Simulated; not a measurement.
A first try at a surface slab of YHg, space group Pm-3m, using the DFT code, driven from Python.

The script reads `yhg.cif`:
```cif
data_YHg
_cell_length_a 3.680000
_cell_length_b 3.680000
_cell_length_c 3.680000
_cell_angle_alpha 90.00000
_cell_angle_beta 90.00000
_cell_angle_gamma 90.00000
_symmetry_space_group_name_H-M 'P 1'
_symmetry_Int_Tables_number 1
loop_
_symmetry_equiv_pos_as_xyz
'x, y, z'
loop_
_atom_site_label
_atom_site_type_symbol
_atom_site_fract_x
_atom_site_fract_y
_atom_site_fract_z
Y1 Y    0.500000    0.500000    0.500000
Hg2 Hg    0.000000    0.000000    0.000000
```

The script, `slab_yhg.py`:
```python
"""Slab calculation for YHg."""

import dft as az
from ase.build import surface
from ase.io import read
import numpy as np

atoms = read("yhg.cif")
# the plane is named in the basis of this cell
slab = surface(atoms, (0, 1, 0), 3, vacuum=7.0)
slab.pbc = (True, True, False)

print(slab.get_chemical_formula(), "area {:.3f} A^2, cell height {:.2f} A".format(np.linalg.norm(np.cross(slab.cell[0], slab.cell[1])), slab.cell[2, 2]))


def settings(structure):
    return (
        az.Crystal.from_ase(structure)
        .basis(19 * az.Ha)
        .functional("r2SCAN")
        .occupations(az.OccupationsMethod.COLD, width=0.15)
    )


model = settings(slab).kpoints(5, 5, 1).potential().forces()
outcome = model.run(threads=1)
report = outcome.report

print(f"slab free energy {report['free_energy_ev']:.4f} eV, Fermi level {report['fermi_energy_ev']:.3f} eV")
print("vacuum reading:", {k: round(v, 3) for k, v in report.get("vacuum", {}).items() if isinstance(v, float)})

v = outcome.potential()
profile = (v.v_es_ev + (0 if v.v_field_ev is None else v.v_field_ev)).mean(axis=(0, 1))
height = outcome.lattice.cell_ang[2][2]
print("z (A)   planar potential less the Fermi level (eV)")
for i in range(0, len(profile), max(len(profile) // 24, 1)):
    print(f"{i * height / len(profile):6.2f} {profile[i] - report['fermi_energy_ev']:9.3f}")
```

```console
$ python slab_yhg.py
Hg3Y3 area 13.542 A^2, cell height 23.20 A
Traceback (most recent call last):
  File "slab_yhg.py", line 25, in <module>
    model = settings(slab).kpoints(5, 5, 1).potential().forces()
            ~~~~~~~~^^^^^^
  File "slab_yhg.py", line 19, in settings
    .basis(19 * az.Ha)
     ^^^^^
AttributeError: 'Crystal' object has no attribute 'basis'
```

Why does it end like this?

The fault: settings are called on the crystal, without .calculation(). The change:

```diff
--- before
+++ after
@@ -17,3 +17,3 @@
     return (
-        az.Crystal.from_ase(structure)
+        az.Crystal.from_ase(structure).calculation()
         .basis(19 * az.Ha)
```

The mended script runs so:

```console
$ python slab_yhg.py
Hg3Y3 area 13.542 A^2, cell height 23.20 A
DeckWarning: crystal.periodic: the lattice vector that does not repeat stood 0.000° off the slab's normal, 23.200 Å along it as the deck builds it. The run solves the slab on a vector along the [...]
RunWarning: The output density's exchange-correlation potential varies sharply where the density is thin. Do not read a vacuum level from v_tot or v_xc, or from such a field of the output density. On [...]
slab free energy -53063.9411 eV, Fermi level -3.714 eV
vacuum reading: {'free_states_from_ev': -0.434, 'bound_up_to_ev': -0.434}
z (A)   planar potential less the Fermi level (eV)
  0.00     4.148
  1.71     4.148
  3.43     4.145
  5.14     3.911
  6.86    -7.470
  8.57   -10.487
 10.29    -7.196
 12.00    -7.658
 13.71    -5.349
 15.43    -4.804
 17.14    -1.887
 18.86     3.046
 20.57     3.273
 22.29     3.279
 24.00     3.280
 25.72     3.280
 27.43     3.280
 29.14     3.280
 30.86     3.280
 32.57     3.592
 34.29     4.148
 36.00     4.148
 37.72     4.148
 39.43     4.148
 41.15     4.148
```
(Warnings from the package without file and line, shortened.)

Notes:
- Absolute energies stand on the zero of these potentials, so only differences at equal settings mean something. A total without «per atom» is that of the whole cell that was run.
- Only differences from the Fermi energy are physical; the zero of the scale is a convention.
- Spin-orbit coupling, which matters for elements this heavy, is left out.
- The starting cell is as deposited in a crystallographic database; the results hold for this polymorph, which needn't be the stable one.
- The slab is thin and cut from the structure as given; a cut can leave two unlike or polar faces, and the surface energy is then their mean. Miller indices refer to the vectors of the cell as typed, and the lattice isn't relaxed for this functional, so relaxation and surface energy can hold strain.
- Timing: 84 s on 1 thread of Arm Neoverse V2 (shared host), peak memory 1.9 GiB.
